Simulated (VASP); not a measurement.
Crystal: RbCl.

```xyz
2
Lattice="3.9360 0.0000 0.0000 0.0000 3.9360 0.0000 0.0000 0.0000 3.9360" Properties=species:S:1:pos:R:3 pbc="T T T"
Rb    0.0000    0.0000    0.0000
Cl    1.9680    1.9680    1.9680
```

Measurements of this composition are mostly on another form, of space group No. 225.

- Program: VASP 6.6.1
- Task: relaxation of cell and atoms
- Functional: PBE
- Potentials or basis: VASP PAW PBE potentials, release 64 (Rb_sv, Cl)
- Cutoff: 600 eV
- k mesh: 7 × 7 × 7
- Occupations: fermi-dirac, width 0.05 eV
- Spin: no spin polarisation

At the start: pressure 1.0 GPa; volume 30.49 Å³/atom.

How do energy, volume and symmetry change on relaxing?

Over 4 steps the energy falls by 4.6 meV/atom and the volume is 32.14 Å³/atom (+5.4 %); space group Pm-3m (No. 221, to 0.05 Å).

The path:
```
step  energy change (eV)  largest force (eV/Å)  pressure (GPa)  volume (Å³)
   1              0.0000                0.0000            0.97        60.98
   2             -0.0072                0.0000            0.46        62.62
   3             -0.0074                0.0000           -0.38        65.76
   4             -0.0093                0.0000           -0.04        64.29
```

Final structure:
```cif
data_structure
_symmetry_space_group_name_H-M 'P 1'
_symmetry_Int_Tables_number 1
_cell_length_a 4.0060
_cell_length_b 4.0060
_cell_length_c 4.0060
_cell_angle_alpha 90.000
_cell_angle_beta 90.000
_cell_angle_gamma 90.000
_cell_volume 64.29
loop_
_atom_site_label
_atom_site_type_symbol
_atom_site_fract_x
_atom_site_fract_y
_atom_site_fract_z
_atom_site_occupancy
Rb1 Rb 0.00000 0.00000 0.00000 1
Cl1 Cl 0.50000 0.50000 0.50000 1
```

The PBE cell relaxation behind this (2 atoms in its input) took 21 s (wall time) on one MPI rank of AMD EPYC 9R45 (Zen 5). The command was `mpirun -np 1 vasp_std > vasp.out`. The host was shared with other jobs.
